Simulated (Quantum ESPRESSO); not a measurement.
# AgPd (R-3m) in Quantum ESPRESSO: convergence with smearing width

Aim: find how far smearing width must go before the results for AgPd settle, at PBE. This setting moves, with any that are tied to it; all else stays.

Program: Quantum ESPRESSO 7.5. These are calculated values, not measurements. Logs are shortened: lines on timing, memory, paths and dates and some standing lists are left out, and cuts for length are marked.

**1. Starting point**

The structure is trigonal, space group R-3m (No. 166). The conventional cell has a = 2.824 Å, b = 2.824 Å, c = 13.903 Å, α = 90.00°, β = 90.00°, γ = 120.00°. Ag (site symmetry -3m) is surrounded by 6 Ag at 2.82 Å and 6 Pd at 2.83 Å. Pd (site symmetry -3m) has 6 Pd at 2.82 Å and 6 Ag at 2.83 Å as nearest neighbours.

The cell comes from a database or a generator and needn't be the stable form of this composition.

**2. With smearing width 0.5 eV**

Input file pw.in:

```
&CONTROL
  calculation = 'scf'
  prefix = 'pwscf'
  outdir = './tmp'
  pseudo_dir = './pseudo'
  tprnfor = .true.
  tstress = .true.
  disk_io = 'nowf'
/
&SYSTEM
  ibrav = 0
  nat = 2
  ntyp = 2
  ecutwfc = 82
  nbnd = 27
  occupations = 'smearing'
  smearing = 'fd'
  degauss = 0.03674932
/
&ELECTRONS
  conv_thr = 4d-10
  electron_maxstep = 120
  mixing_beta = 0.5
/
ATOMIC_SPECIES
Ag   107.8682 Ag.upf
Pd   106.4200 Pd.upf
CELL_PARAMETERS angstrom
   1.4119428162    0.8151855650    4.6343553347
  -1.4119428162    0.8151855650    4.6343553347
   0.0000000000   -1.6303711300    4.6343553347
ATOMIC_POSITIONS crystal
Ag     0.0000000000    0.0000000000    0.0000000000
Pd     0.5000000000    0.5000000000    0.5000000000
K_POINTS automatic
9 9 9 0 0 0
```

Potentials or basis: unnamed-code NC SR PBE.

Command:

```bash
OMP_NUM_THREADS=1 pw.x -in pw.in > pw.out
```

Wall time 2.5 min (1 thread of Intel Xeon Platinum 8488C (Sapphire Rapids), shared host); peak memory 0.16 GiB.

What came out:

```
Free energy            : -7901.2952 eV
Pressure               : 5.8 GPa
Band gap on the k mesh : none (metal or under the smearing width)
```

**3. With smearing width 0.3 eV**

Edit pw.in of step 2 so:

```diff
@@ -17,3 +17,3 @@
   smearing = 'fd'
-  degauss = 0.03674932
+  degauss = 0.02204959
 /
```

Potentials or basis: unnamed-code NC SR PBE.

Command:

```bash
OMP_NUM_THREADS=1 pw.x -in pw.in > pw.out
```

Run time: 2.4 min. Hardware: 1 thread of Intel Xeon Platinum 8488C (Sapphire Rapids), shared host; peak memory 0.16 GiB.

Results:

```yaml
Free_energy: -7900.9813 eV
Pressure: 4.1 GPa
Band_gap_on_the_k_mesh: none (metal or under the smearing width)
```

**4. With smearing width 0.2 eV**

Edit pw.in of step 3 so:

```diff
@@ -17,3 +17,3 @@
   smearing = 'fd'
-  degauss = 0.02204959
+  degauss = 0.01469973
 /
```

Command:

```bash
OMP_NUM_THREADS=1 pw.x -in pw.in > pw.out
```

It took 2.4 min on 1 thread of Intel Xeon Platinum 8488C (Sapphire Rapids), shared host; peak memory 0.16 GiB.

What came out:

* Free energy: -7900.8937 eV
* Pressure: 3.6 GPa
* Band gap on the k mesh: none (metal or under the smearing width)

**5. With smearing width 0.136 eV**

Edit pw.in of step 4 so:

```diff
@@ -17,3 +17,3 @@
   smearing = 'fd'
-  degauss = 0.01469973
+  degauss = 0.00999582
 /
```

Command:

```bash
OMP_NUM_THREADS=1 pw.x -in pw.in > pw.out
```

Wall time 2.4 min (1 thread of Intel Xeon Platinum 8488C (Sapphire Rapids), shared host); peak memory 0.16 GiB.

Results:

* Free energy: -7900.8625 eV
* Pressure: 3.4 GPa
* Band gap on the k mesh: none (metal or under the smearing width)

**6. With smearing width 0.1 eV**

Edit pw.in of step 5 so:

```diff
@@ -17,3 +17,3 @@
   smearing = 'fd'
-  degauss = 0.00999582
+  degauss = 0.00734986
 /
```

Potentials or basis: unnamed-code NC SR PBE.

Command:

```bash
OMP_NUM_THREADS=1 pw.x -in pw.in > pw.out
```

It took 2.4 min on 1 thread of Intel Xeon Platinum 8488C (Sapphire Rapids), shared host; peak memory 0.16 GiB.

Results (log left out):

| Property | Result |
| --- | --- |
| Free energy | -7900.8522 eV |
| Pressure | 3.3 GPa |
| Band gap on the k mesh | none (metal or under the smearing width) |

**7. With smearing width 0.05 eV**

Edit pw.in of step 6 so:

```diff
@@ -17,3 +17,3 @@
   smearing = 'fd'
-  degauss = 0.00734986
+  degauss = 0.00367493
 /
```

Command:

```bash
OMP_NUM_THREADS=1 pw.x -in pw.in > pw.out
```

Wall time 2.6 min (1 thread of Intel Xeon Platinum 8488C (Sapphire Rapids), shared host); peak memory 0.16 GiB.

It converged, with:

```
Free energy            : -7900.8432 eV
Pressure               : 3.3 GPa
Band gap on the k mesh : none (metal or under the smearing width)
```

**8. With smearing width 0.025 eV**

Edit pw.in of step 7 so:

```diff
@@ -17,3 +17,3 @@
   smearing = 'fd'
-  degauss = 0.00367493
+  degauss = 0.00183747
 /
```

Command:

```bash
OMP_NUM_THREADS=1 pw.x -in pw.in > pw.out
```

It took 3.1 min on 1 thread of Intel Xeon Platinum 8488C (Sapphire Rapids), shared host; peak memory 0.16 GiB.

It converged, with:

```yaml
Free_energy: -7900.8399 eV
Pressure: 3.3 GPa
Band_gap_on_the_k_mesh: none (metal or under the smearing width)
```

**9. With smearing width 0.01 eV**

Edit pw.in of step 8 so:

```diff
@@ -17,3 +17,3 @@
   smearing = 'fd'
-  degauss = 0.00183747
+  degauss = 0.00073499
 /
```

Potentials or basis: unnamed-code NC SR PBE.

Command:

```bash
OMP_NUM_THREADS=1 pw.x -in pw.in > pw.out
```

pw.out:

```text
[... set-up lines left out ...]
     Self-consistent Calculation

     iteration #  1     ecut=    82.00 Ry     beta= 0.50
     Davidson diagonalization with overlap
     ethr =  1.00E-02,  avg # of iterations =  4.4

     total energy              =    -580.46651076 Ry
     estimated scf accuracy    <       0.55169732 Ry

     iteration #  2     ecut=    82.00 Ry     beta= 0.50
     Davidson diagonalization with overlap
     ethr =  1.49E-03,  avg # of iterations =  2.0

     total energy              =    -580.53110725 Ry
     estimated scf accuracy    <       1.04700391 Ry

     iteration #  3     ecut=    82.00 Ry     beta= 0.50
     Davidson diagonalization with overlap
     ethr =  1.49E-03,  avg # of iterations =  1.8

     total energy              =    -580.69570166 Ry
     estimated scf accuracy    <       0.03088468 Ry

     iteration #  4     ecut=    82.00 Ry     beta= 0.50
     Davidson diagonalization with overlap
     ethr =  8.35E-05,  avg # of iterations =  2.1

     total energy              =    -580.70057512 Ry
     estimated scf accuracy    <       0.00091749 Ry

     iteration #  5     ecut=    82.00 Ry     beta= 0.50
     Davidson diagonalization with overlap
     ethr =  2.48E-06,  avg # of iterations =  4.9

     total energy              =    -580.70082128 Ry
     estimated scf accuracy    <       0.00060180 Ry

     iteration #  6     ecut=    82.00 Ry     beta= 0.50
     Davidson diagonalization with overlap
     ethr =  1.63E-06,  avg # of iterations =  1.1

     total energy              =    -580.70089133 Ry
     estimated scf accuracy    <       0.00001049 Ry

     iteration #  7     ecut=    82.00 Ry     beta= 0.50
     Davidson diagonalization with overlap
     ethr =  2.83E-08,  avg # of iterations =  2.0

     total energy              =    -580.70089454 Ry
     estimated scf accuracy    <       0.00000452 Ry

     iteration #  8     ecut=    82.00 Ry     beta= 0.50
     Davidson diagonalization with overlap
     ethr =  1.22E-08,  avg # of iterations =  2.0

     total energy              =    -580.70089524 Ry
     estimated scf accuracy    <       0.00000008 Ry

     iteration #  9     ecut=    82.00 Ry     beta= 0.50
     Davidson diagonalization with overlap
     ethr =  2.23E-10,  avg # of iterations =  2.0

     total energy              =    -580.70089527 Ry
     estimated scf accuracy    <          8.8E-09 Ry

     iteration # 10     ecut=    82.00 Ry     beta= 0.50
     Davidson diagonalization with overlap
     ethr =  2.38E-11,  avg # of iterations =  1.8

     End of self-consistent calculation

          k = 0.0000 0.0000 0.0000 (  2719 PWs)   bands (ev):

   -73.4141 -65.6058 -36.8839 -36.8298 -36.8298 -31.2925 -31.2407 -31.2407
    10.8979  12.4125  13.7710  13.7710  14.6471  14.6471  14.8963  16.1920
    16.1920  17.5549  17.5549  18.6186  23.7138  34.1685  34.8501  37.6959
    37.6959  38.8388  39.0521

          k =-0.0000-0.2232 0.0393 (  2721 PWs)   bands (ev):

   -73.4122 -65.6028 -36.8814 -36.8490 -36.8346 -31.2893 -31.2689 -31.2477
    11.2741  12.6293  13.6596  13.9616  14.4092  14.6662  15.0369  16.0135
    16.3684  16.6988  17.4748  19.8847  23.8442  33.8727  35.0972  36.0365
    36.9821  37.2693  38.7458

          k =-0.0000-0.4464 0.0785 (  2714 PWs)   bands (ev):

   -73.4074 -65.5952 -36.8976 -36.8748 -36.8468 -31.3400 -31.2813 -31.2653
    12.2144  13.0341  13.6370  13.8805  14.4621  14.6973  15.0925  15.7953
    16.1379  16.8867  17.2689  21.5395  24.5591  30.6649  33.8137  35.5153
    35.7237  36.2688  37.4204

          k =-0.0000-0.6696 0.1178 (  2704 PWs)   bands (ev):

   -73.4020 -65.5865 -36.9524 -36.8674 -36.8607 -31.4203 -31.2853 -31.2721
    12.5513  13.3717  13.5809  14.3282  14.6449  14.7084  15.1671  15.4611
    17.0066  17.1151  17.6041  22.8730  25.6326  27.4941  30.5978  34.0915
    35.1657  35.4624  36.4907

          k =-0.0000-0.8928 0.1570 (  2703 PWs)   bands (ev):

   -73.3984 -65.5809 -36.9881 -36.8697 -36.8625 -31.4723 -31.2983 -31.2660
    12.3988  13.1354  13.9574  14.3444  14.6321  14.6587  15.6818  15.8090
    16.7966  18.1451  19.1971  22.3786  24.7498  27.4268  29.6176  32.7307
    33.2632  34.0508  36.1837

          k =-0.1933-0.1116 0.0785 (  2721 PWs)   bands (ev):

   -73.4122 -65.6028 -36.8813 -36.8490 -36.8347 -31.2895 -31.2689 -31.2476
    11.3021  12.6303  13.6645  13.9651  14.4240  14.6487  15.0331  16.0065
    16.3408  16.6816  17.5304  19.6615  24.0997  34.0383  35.0192  36.2869
    36.4952  36.8538  39.1961

          k =-0.1933-0.3348 0.1178 (  2711 PWs)   bands (ev):

   -73.4089 -65.5975 -36.8812 -36.8767 -36.8449 -31.3161 -31.2838 -31.2624
    12.0045  12.9862  13.4615  14.0390  14.3855  14.6357  15.2487  15.6557
    16.2015  16.7796  17.3631  20.6674  24.8137  32.6024  33.5005  34.4593
    35.4971  37.7875  38.1117

          k =-0.1933-0.5580 0.1570 (  2706 PWs)   bands (ev):

   -73.4037 -65.5893 -36.9290 -36.8698 -36.8618 -31.3859 -31.2870 -31.2751
    12.8750  13.2285  13.6036  13.6825  14.4741  14.8829  15.2163  15.8502
    16.1102  17.0641  17.6123  21.8299  26.3546  28.6563  32.3204  32.8474
    33.3500  37.0244  38.3477

          k =-0.1933-0.7812 0.1963 (  2715 PWs)   bands (ev):

   -73.3992 -65.5822 -36.9706 -36.8769 -36.8637 -31.4466 -31.3089 -31.2673
    12.7092  13.2015  13.9827  14.2172  14.3215  14.5657  15.4698  16.2334
    16.8038  17.2113  18.7934  23.1823  24.6308  29.0906  29.7104  31.3269
    32.1788  33.8599  38.4914

          k =-0.1933 1.0044-0.1178 (  2707 PWs)   bands (ev):

   -73.3974 -65.5794 -36.9869 -36.8829 -36.8614 -31.4705 -31.3176 -31.2642
    12.5857  13.1150  14.0522  14.1489  14.4359  14.7284  15.4629  16.4567
    16.7481  17.7550  20.8563  21.3239  25.6989  26.8706  30.4433  30.8096
    31.8574  32.1502  38.2019

          k =-0.1933 0.7812-0.0785 (  2712 PWs)   bands (ev):
[... 470 lines left out ...]
   -73.4074 -65.5952 -36.8978 -36.8738 -36.8468 -31.3397 -31.2830 -31.2653
    12.7154  13.1230  13.6510  14.0965  14.5537  14.5710  14.7668  15.8798
    16.3333  16.7493  17.1751  18.4289  30.1236  30.5527  33.5547  34.6911
    35.3561  36.7660  37.0636

          k =-0.0000 1.3392 0.1178 (  2700 PWs)   bands (ev):

   -73.4020 -65.5865 -36.9528 -36.8672 -36.8607 -31.4196 -31.2852 -31.2724
    12.5270  12.7953  13.4799  14.5500  14.6612  14.9905  15.2151  16.7779
    17.1471  17.2625  17.5602  19.2245  26.5139  32.1290  32.3473  32.3952
    32.4131  36.1434  37.0150

          k =-0.1933-0.1116 0.4319 (  2710 PWs)   bands (ev):

   -73.4122 -65.6028 -36.8796 -36.8491 -36.8346 -31.2923 -31.2689 -31.2477
    12.1580  13.0187  13.6977  14.0409  14.2136  14.5721  14.8519  15.7678
    16.1430  16.2571  17.3218  17.4037  29.4754  32.9603  34.5881  35.3121
    36.6134  38.3678  38.7973

          k =-0.1933 1.6740 0.1178 (  2707 PWs)   bands (ev):

   -73.4089 -65.5975 -36.8814 -36.8755 -36.8448 -31.3158 -31.2859 -31.2625
    12.7471  13.2410  13.4597  13.8148  14.5055  14.6229  14.8124  15.6246
    16.5192  16.6557  17.2900  17.8030  30.6391  32.4394  32.7367  33.1381
    36.0841  37.0338  38.4704

          k =-0.1933 1.4508 0.1570 (  2708 PWs)   bands (ev):

   -73.4037 -65.5894 -36.9293 -36.8693 -36.8618 -31.3853 -31.2871 -31.2758
    12.8801  13.0048  13.4757  13.8712  14.5316  15.0315  15.4194  15.8988
    16.7126  17.4162  17.8369  18.4633  28.6141  31.0034  32.3661  32.6483
    33.6375  35.1610  37.6132

          k = 1.3531 0.7812-0.1963 (  2705 PWs)   bands (ev):

   -73.4074 -65.5952 -36.8978 -36.8738 -36.8468 -31.3396 -31.2830 -31.2653
    12.7141  13.1608  13.5831  13.9079  14.5610  14.6994  14.8008  15.8127
    16.7421  16.9045  17.2774  17.7698  30.5529  31.4558  32.4472  34.1762
    34.6053  37.0128  37.5559

          k =-0.0000 0.0000 0.4711 (  2708 PWs)   bands (ev):

   -73.4141 -65.6058 -36.8818 -36.8298 -36.8298 -31.2963 -31.2408 -31.2408
    11.8985  12.9127  13.8514  13.8514  14.1923  14.9756  14.9756  15.4882
    15.9122  15.9122  17.2526  17.2526  29.9322  32.0584  35.4360  35.7931
    39.6289  39.6291  39.8816

          k = 0.0000 1.7857 0.1570 (  2702 PWs)   bands (ev):

   -73.4122 -65.6028 -36.8795 -36.8491 -36.8346 -31.2926 -31.2689 -31.2477
    12.2497  13.1928  13.7054  14.0001  14.0455  14.5501  14.9132  15.7954
    16.0456  16.1296  17.2386  17.4203  30.8564  31.6437  34.3603  35.6996
    36.9484  37.9231  39.1600

     the Fermi energy is    18.1492 ev

!    total energy              =    -580.70089527 Ry
     estimated scf accuracy    <          1.9E-10 Ry
     smearing contrib. (-TS)   =      -0.00007335 Ry
     internal energy E=F+TS    =    -580.70082192 Ry

     The total energy is F=E-TS. E is the sum of the following terms:
     one-electron contribution =    -199.71300806 Ry
     hartree contribution      =     123.05158317 Ry
     xc contribution           =     -88.76258236 Ry
     ewald contribution        =    -415.27681467 Ry

     convergence has been achieved in  10 iterations

     Forces acting on atoms (cartesian axes, Ry/au):

     atom    1 type  1   force =     0.00000000    0.00000000    0.00000000
     atom    2 type  2   force =    -0.00000000   -0.00000000   -0.00000000

     Total force =     0.000000     Total SCF correction =     0.000000

     Computing stress (Cartesian axis) and pressure

          total   stress  (Ry/bohr**3)                   (kbar)     P=       32.94
   0.00021485   0.00000000  -0.00000000           31.61        0.00       -0.00
  -0.00000000   0.00021485   0.00000000           -0.00       31.61        0.00
  -0.00000000  -0.00000000   0.00024215           -0.00       -0.00       35.62

=------------------------------------------------------------------------------=
   JOB DONE.
=------------------------------------------------------------------------------=
```

It took 3.3 min on 1 thread of Intel Xeon Platinum 8488C (Sapphire Rapids), shared host; peak memory 0.16 GiB.

Results:

```
Free energy            : -7900.8382 eV
Pressure               : 3.3 GPa
Band gap on the k mesh : none (metal or under the smearing width)
```

**10. Result**

| smearing width | energy less the tightest run, at zero smearing (meV/atom) | pressure (GPa) | SCF cycles | CPU time (s) | peak memory (GiB) |
| --- | --- | --- | --- | --- | --- |
| 0.5 eV | 22.07 | 5.76 | 10 | 150 | 0.16 |
| 0.3 eV | 11.86 | 4.14 | 10 | 150 | 0.16 |
| 0.2 eV | 3.72 | 3.58 | 10 | 140 | 0.16 |
| 0.136 eV | -0.52 | 3.36 | 10 | 140 | 0.16 |
| 0.1 eV | -1.53 | 3.29 | 10 | 150 | 0.16 |
| 0.05 eV | -0.95 | 3.28 | 11 | 160 | 0.16 |
| 0.025 eV | -0.32 | 3.30 | 11 | 180 | 0.16 |
| 0.01 eV | 0.00 | 3.29 | 10 | 200 | 0.16 |

Against the tightest run, the energy stays within 1 meV/atom from 0.05 eV on; the pressure stays within 0.1 GPa from 0.136 eV on. Narrower smearing needs a denser k mesh, so at a fixed mesh the narrowest width isn't the most accurate. The tightest run that finished is the yardstick and may itself not be fully converged.
